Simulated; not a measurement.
# Electric field gradients in NaScSi2O6

The cell is a Materials Project structure (computed, not necessarily an observed phase), taken as it stands.

```cif
data_NaScSi2O6
_symmetry_space_group_name_H-M 'C2/c'
_symmetry_Int_Tables_number 15
_cell_length_a 9.9986
_cell_length_b 9.1545
_cell_length_c 5.4213
_cell_angle_alpha 90.000
_cell_angle_beta 107.608
_cell_angle_gamma 90.000
loop_
_atom_site_label
_atom_site_type_symbol
_atom_site_symmetry_multiplicity
_atom_site_Wyckoff_symbol
_atom_site_fract_x
_atom_site_fract_y
_atom_site_fract_z
Na Na 4 e 0.5000 0.8003 0.2500
Sc Sc 4 e 0.5000 0.3944 0.2500
Si Si 8 f 0.7096 0.0867 0.2552
O9 O 8 f 0.6508 0.0040 0.4758
O13 O 8 f 0.6396 0.2468 0.1960
O17 O 8 f 0.8818 0.9212 0.8545
```

One atom of each set is listed; the run and its k-mesh use a cell of 20 atoms with edges of 6.78, 6.78, 5.42 Å.

Method: Kohn–Sham DFT, PBE, plane waves and PAW, scalar-relativistic, 420 eV cutoff, Γ-centred 3×3×4 k-points, Fermi–Dirac smearing 0.02 eV.

C_Q = eQV_zz/h, which is 24.18 MHz for Q = 1 b and V_zz = 10²¹ V/m²; η = (V_xx − V_yy)/V_zz.

²³Na: I = 3/2, Q = 104.0 mb; 45Sc: I = 7/2, Q = -220.0 mb; ¹⁷O: I = 5/2, Q = -25.58 mb. Nuclear quadrupole moments: year-2017 set (Pyykkö).

| site | atoms | first shell | V_xx, V_yy, V_zz (10²¹ V/m²) | η | C_Q (MHz) |
| --- | --- | --- | --- | --- | --- |
| Na | 2 | 6 O at 2.44–2.50 Å | -0.37, -0.87, 1.24 | 0.41 | 3.11 |
| Sc | 2 | 6 O at 2.03–2.23 Å | -0.35, -0.84, 1.19 | 0.41 | -6.32 |
| Si | 4 | 4 O at 1.61–1.67 Å | 1.38, 1.80, -3.17 | 0.13 | – |
| O9 | 4 | 2 Si at 1.67 Å, angle 141°; also 2 Na at 2.48–3.01 Å | -4.03, -5.28, 9.30 | 0.13 | -5.75 |
| O13 | 4 | 1 Si at 1.61 Å, 1 Sc at 2.03 Å, angle 149°; also 1 Na at 2.44 Å | -2.45, -3.14, 5.60 | 0.12 | -3.46 |
| O17 | 4 | 1 Si at 1.64 Å, 2 Sc at 2.13–2.23 Å; also 1 Na at 2.50 Å | -1.88, -3.50, 5.38 | 0.30 | -3.33 |

At O9 V_zz runs parallel to the line that joins its two neighbours (within 4°). At O13 V_zz points along the shorter of its two bonds, to Si (within 7°). At O17 V_zz points along its shortest bond, to Si (within 7°).

Si has no stable isotope with a ground-state quadrupole moment in the table, so no C_Q is given.

The run took 34 s of wall time (34 s of CPU time) and 0.64 GiB at its peak, on 1 thread of Arm Neoverse V1 (aarch64; 8 cores open to the job, memory cap 2.5 GiB, no GPU), a shared host with a load of 0.7 a core.
